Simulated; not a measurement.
Crystal: MgZnO2.

```xyz
4
Lattice="1.5218 0.8786 4.9465 -1.5218 0.8786 4.9465 0.0000 -1.7572 4.9465" Properties=species:S:1:pos:R:3 pbc="T T T"
Zn    0.0000    0.0000    7.4197
Mg    0.0000    0.0000    0.0000
O     0.0000    0.0000   11.0863
O     0.0000    0.0000    3.7531
```

The cell comes from a database or a generator and needn't be the stable form of this composition.

Base run:

```yaml
Program: an electronic-structure code
Functional: PBE
Potentials_or_basis: all-electron LAPW, scalar-relativistic
Cutoff: 320 eV (chosen from the basis error)
Basis_error_allowed: 0.002 eV/atom
k_mesh: 10 × 10 × 10
Occupations: fermi-dirac, width 0.05 eV
Spin: no spin polarisation
```

Its results: band gap on the k mesh 2.40 eV, indirect (least direct gap 2.72 eV); pressure -0.6 GPa; largest force 0.090 eV/Å.

Task: The run is repeated on the same cell with these changes: functional from PBE to r2SCAN. What comes out?

Result: Band gap on the k mesh 3.10 eV, indirect (least direct gap 3.43 eV); pressure -7.2 GPa; largest force 0.208 eV/Å.

r2SCAN gives the wider gap, since meta-GGAs in the generalised Kohn-Sham scheme recover part of the derivative discontinuity.

A k mesh can miss the band edges.

Wall-clock times with 4 atoms in the input: PBE band structure, 41 s; r2SCAN band structure, 45 s. They ran on 2 threads of AMD EPYC 7R43 (Zen 3). This isn't a like-for-like benchmark. The hosts were shared, so the times are rough. The program was a development build.
